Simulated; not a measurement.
## Two states of EuB$_{2}$Ir$_{2}$

```
B Ir Eu
1.0
     0.00000    4.71009    3.03184
     5.38008    0.00000    3.03184
     5.38008    4.71009    0.00000
B Ir Eu
4 4 2
Direct
  0.44900 0.80100 0.44900
  0.80100 0.44900 0.80100
  0.55100 0.19900 0.55100
  0.19900 0.55100 0.19900
  0.75525 0.49475 0.49475
  0.49475 0.75525 0.75525
  0.24475 0.50525 0.50525
  0.50525 0.24475 0.24475
  0.12500 0.12500 0.12500
  0.87500 0.87500 0.87500
```

Single point with PBE. Cutoff 420 eV, PAW datasets, 4×4×4 Γ-centred k mesh, fermi-dirac filling (width 0.1 eV).

State A: Eu9 down, Eu10 up (collinear spin). State B: Eu9 up, Eu10 up (collinear spin).

Q: Compare the two self-consistent states.

A: State B is lower by 3.0 meV an atom at zero smearing; in free energy at this smearing B lies -2.5 meV an atom from A. So small a gap isn't resolved on this mesh where a state is a metal.

```
state  free energy (meV/atom)  largest moment in a small sphere (μB)  net moment (μB/cell)  gap on mesh (eV)  pressure (GPa)  largest force (eV/Å)
    A                     2.5                                   6.62                  0.00             metal            -1.9                  0.08
    B                     0.0                                   6.63                 13.62             metal            -1.9                  0.08
```

Origin: a database entry at a rescaled volume. Caveats: the k mesh is coarse if the cell is a metal; f shells without a U or exact exchange are poorly placed.

Run times: of two timed runs behind this (inputs of 10 atoms), the shorter took 56 s of wall time and the longer 57 s, on 2 threads (processor not recorded). The program was a development build.
